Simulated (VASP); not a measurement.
Set up this calculation in VASP 6.6.1, as the native input.

```yaml
Task: single point
Functional: PBE
Potentials_or_basis: VASP PAW PBE potentials, release 64 (Cr_pv)
Cutoff: 520 eV
k_mesh: 21 × 21 × 10
Occupations: gaussian, width 0.1 eV
Spin: no spin polarisation
Dipole_correction: no
Further_INCAR_settings: ALGO = Normal; EDIFF = 1e-06; NBANDS = 19
```

The structure of Cr lies in POSCAR:

```
Cr
1.0
    2.4147676694      0.0000000000      0.0000000000
   -1.2073838347      2.0912501459      0.0000000000
    0.0000000000      0.0000000000      4.2939746956
Cr
2
Direct
    0.3333333333      0.6666666667      0.2500000000
    0.6666666667      0.3333333333      0.7500000000
```

This isn't the form of Cr at room conditions, which is bcc.

The input as run:

INCAR

```
SYSTEM = Cr
  PREC = Accurate
  ENCUT = 520
  EDIFF = 1E-6
  ISMEAR = 0
  SIGMA = 0.1
  LREAL = .False.
  LASPH = .True.
  NELM = 100
  ALGO = Normal
  ISIF = 2
  LWAVE = .False.
  LCHARG = .False.
  GGA = PE
  NBANDS = 19
```

KPOINTS

```
Automatic mesh
0
Gamma
  21 21 10
  0 0 0
```

Potentials or basis: VASP PAW PBE potentials, release 64 (Cr_pv).

Launch:

```bash
$ cat potpaw_PBE.64/Cr_pv/POTCAR > POTCAR
$ mpirun -np 1 vasp_std > vasp.out
```

It gave:

- Pressure: 26.4 GPa
- Band gap on the k mesh: none (metal or under the smearing width)

Caveat: so large a pressure means that the cell lies far from this level's equilibrium, or that cutoff or potentials fall short; the run has no spin polarisation.

It took 37 s on 1 thread of Intel(R) Xeon(R) 6975P-C (Granite Rapids) (shared host), peak memory 0.2 GiB.
